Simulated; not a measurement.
**AlGaAs$_{2}$ (R3m), frozen normal mode**

These are results of DFT LDA, scalar-relativistic, plane waves, PAW, not measurements. Cutoff 420 eV, Γ-centred 12×12×12 k-points, Gaussian smearing of 0.05 eV. No spin polarisation. Energies are free energies at this smearing, counted from the undisturbed cell; pressure is positive in compression.

The undisturbed cell (as given, not relaxed at this level; it stands at -2.0 GPa, and it needn't be the usual structure):

```xyz
4
Lattice="2.0057 1.1580 6.5459 -2.0057 1.1580 6.5459 0.0000 -2.3159 6.5459" Properties=species:S:1:pos:R:3 pbc="T T T"
Al    0.0000    0.0000   19.6329
Ga    0.0000    0.0000    9.8213
As    0.0000    0.0000    2.4516
As    0.0000    0.0000   12.2788
```

A zone-centre mode of this cell is frozen in: each atom moves by x times its row below, so x is the largest displacement.
```
atom ux uy uz
 Al1  0.000  0.000   1.000
 Ga2  0.000  0.000  -0.009
 As3  0.000  0.000  -0.225
 As4  0.000  0.000  -0.127
```

| x (Å) | ΔE (meV/cell) | force along the mode (eV/Å) | pressure (GPa) | gap on the mesh (eV) |
| --- | --- | --- | --- | --- |
| -0.2000 | 222.3 | 1.96 | -1.4 | 0.45 |
| -0.1500 | 132.5 | 1.62 | -1.6 | 0.51 |
| -0.1000 | 62.0 | ? | ? | 0.57 |
| -0.0500 | 15.8 | 0.64 | -2.0 | 0.64 |
| 0.0000 | 0.0 | -0.03 | -2.0 | 0.69 |
| 0.0500 | 21.0 | -0.84 | ? | ? |
| 0.1000 | ? | -1.80 | -1.8 | ? |
| 0.1500 | 204.4 | -2.95 | -1.4 | 0.38 |
| 0.1750 | 286.3 | -3.61 | -1.1 | 0.32 |
| 0.2000 | 385.2 | -4.32 | -0.8 | 0.24 |

(1) Give the withheld values.

## Answers

(1) force along the mode (eV/Å) at x (Å) = -0.1000: 1.19; pressure (GPa) at x (Å) = -0.1000: -1.8; pressure (GPa) at x (Å) = 0.0500: -2.0; gap on the mesh (eV) at x (Å) = 0.0500: 0.61; ΔE (meV/cell) at x (Å) = 0.1000: 86.3; gap on the mesh (eV) at x (Å) = 0.1000: 0.51.

Cost: 10 of the runs behind this (LDA single point; inputs of 4 atoms) needed 20 to 34 s of wall time each (median 23 s), on 2 threads of Arm Neoverse V1. Launch command: `dft run input.yaml --threads 2 --pin off --max-ram 5120MiB --backend cpu --events-out ev --progress --plain --runs-dir out`. The hosts were shared with other jobs. The program was a development build.
